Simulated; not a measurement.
Theory: DFT PBE, scalar-relativistic, plane waves, PAW.

Settings: cutoff 420 eV, Γ-centred mesh 10×10×8 on the computed 4-atom cell, Gaussian smearing of 0.10 eV; no spin polarisation.

Structure with the computed forces (eV/Å) in the last three columns:

```xyz
4
Lattice="4.4003 0.0000 0.0000 -2.2001 4.0473 0.0000 0.0000 0.0000 5.6587" Properties=species:S:1:pos:R:3:forces:R:3 pbc="T T T" pressure_GPa=-2.88
Sn    0.0000    2.6997    1.3867    0.0000   -0.0550   -0.0040
Sn    2.2001    1.3476    4.2160    0.0000    0.0550   -0.0040
Au    0.0000    0.1474    0.0280    0.0000   -0.1170    0.0040
Au    0.0000   -0.1474    2.8573    0.0000    0.1170    0.0040
```

Stress tensor (GPa, compression positive):

```
-2.47  0.00  0.00
 0.00 -3.96  0.00
 0.00  0.00 -2.22
```

Spin–orbit coupling is left out, which can shift energies with elements as heavy as these.

Cost: the PBE single point behind this (4 atoms in its input) took 90 s on one thread (processor not recorded). The program was a development build.
